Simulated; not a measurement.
# What moves the field gradients of Na₆S₂ClO₈F?

Cell of run 1: a structure deposited in the COD, taken as it stands.

```cif
data_Na6S2ClO8F
_symmetry_space_group_name_H-M 'Fm-3m'
_symmetry_Int_Tables_number 225
_cell_length_a 10.0710
_cell_length_b 10.0710
_cell_length_c 10.0710
_cell_angle_alpha 90.000
_cell_angle_beta 90.000
_cell_angle_gamma 90.000
loop_
_atom_site_label
_atom_site_type_symbol
_atom_site_symmetry_multiplicity
_atom_site_Wyckoff_symbol
_atom_site_fract_x
_atom_site_fract_y
_atom_site_fract_z
Na Na 24 e 0.2232 0.5000 0.5000
S S 8 c 0.2500 0.2500 0.2500
Cl Cl 4 b 0.5000 0.5000 0.5000
O O 32 f 0.1655 0.1655 0.1655
F F 4 a 0.0000 0.0000 0.0000
```

One atom of each set is listed; the run and its k-mesh use a cell of 18 atoms with edges of 7.12, 7.12, 7.12 Å.

Relaxed positions (PBE, cell held):

Na (0.2235, 0.5000, 0.5000)
S (0.2500, 0.2500, 0.2500)
Cl (0.5000, 0.5000, 0.5000)
O (0.1643, 0.1643, 0.1643)
F (0.0000, 0.0000, 0.0000)

All runs are DFT with the program (plane waves and PAW, scalar-relativistic unless spin–orbit coupling is named, Γ-centred meshes, Fermi–Dirac smearing where given) in this cell.

Run 1: PBE, atoms as given; 420 eV, 4×4×4 k-points, smearing 0.02 eV.
Run 2: PBE, atoms relaxed; 420 eV, 4×4×4 k-points, smearing 0.02 eV.
Run 3: r2SCAN, at the relaxed atoms; 500 eV, 4×4×4 k-points, smearing 0.02 eV.

```json
{"run": "1", "Na V_zz (η)": "-0.18 (0.00)", "O V_zz (η)": "12.74 (0.00)"}
{"run": "2", "Na V_zz (η)": "-0.14 (0.00)", "O V_zz (η)": "13.54 (0.00)"}
{"run": "3", "Na V_zz (η)": "?", "O V_zz (η)": "?"}
```

V_zz in 10²¹ V/m²; 2 of the 5 sets of like atoms are followed.

**Question.** Estimate the row of run 3.

**Answer.** Na: -0.15 (0.00); O: 13.98 (0.00). It lies nearest to run 2, from whose tensors on these sites it differs by 0.43 at most (largest principal value of the difference, on O). Taken one at a time, the positions of the atoms (as given or relaxed) move the tensors on these sites by up to 0.80 (largest principal value of the change, on O), the functional (r2SCAN with its higher cutoff) by 0.43 (O).

In runs 1, 3 the atoms aren't at the calculated equilibrium (largest force 1.2, 0.62 eV/Å).

Run times: 3 timed runs behind this (inputs of 18 atoms) took 15 to 33 s of wall time each, on one thread of Arm Neoverse V2. Launch command: `dft run input.yaml --threads 1 --pin off --max-ram 2560MiB --backend cpu --events-out ev --progress --plain --runs-dir out`. The hosts were shared, and the program was a development build.
